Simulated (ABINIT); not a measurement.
Input of an ABINIT 10.8.3 (patched build) run:

run.abi

```
# Datasets
ndtset 2

# Pseudopotentials
pp_dirpath "./"
pseudos "Pb.GGA_PBE-JTH.xml, Hf.GGA_PBE-JTH.xml, O.GGA_PBE-JTH.xml"

# Structure
acell 4.155481 4.155481 4.155481 Angstrom
rprim
     1.0000000000     0.0000000000     0.0000000000
     0.0000000000     1.0000000000     0.0000000000
     0.0000000000     0.0000000000     1.0000000000
ntypat 3
znucl 82 72 8
natom 5
typat 1 2 3 3 3
xred
            0.0            0.0            0.0
            1/2            1/2            1/2
            1/2            1/2            0.0
            1/2            0.0            1/2
            0.0            1/2            1/2

# Plane-wave basis
ecut 517.016339 eV
pawecutdg 38.0

# Exchange and correlation
ixc -116133

# SCF cycle
nstep 80

# Output
iomode 3
prteig 0
prtebands 0
prtwf 0

# Dataset 1: electrons
kptopt1 1
ngkpt1 5 5 5
nshiftk1 1
shiftk1 0.0 0.0 0.0
nband1 27
occopt1 3
tsmear1 0.00183747
tolvrs1 1.0e-10
prtden1 1

# Dataset 2: positron in the electrons' density
positron2 1
ixcpositron2 3
getden2 1
kptopt2 0
nkpt2 1
kpt2 0.0 0.0 0.0
nband2 1
occopt2 2
occ2 1.0
posocc2 1.0
toldfe2 1.0e-7
nline2 10
nnsclo2 2
optforces2 0
optstress2 0
prtden2 0
```

Potentials or basis: JTH PAW PBE v2.0.

Launch:

```sh
$ abinit run.abi > log 2>&1
```

(1) Estimate the positron lifetime, one positron a cell.

(2) Estimate the positron lifetime, core in the independent-particle model.

(3) What does it give for the positron lifetime?

(4) Estimate the band gap on the k mesh.

## Answers

(1) 159 ps.

(2) 156 ps.

(3) 151 ps.

(4) 2.84 eV, indirect (least direct gap 3.06 eV).

Caveat: the PAW basis is incomplete for the positron; spin-orbit coupling is left out, which as a rule narrows the gap of such compounds by several tenths of an eV; an odd mesh through Γ misses points on the zone boundary, where band edges often lie.

The ABINIT run behind this (5 atoms in its input) took 23 s (wall time) on one thread of AMD EPYC 9R45 (Zen 5). The host was shared with other jobs.
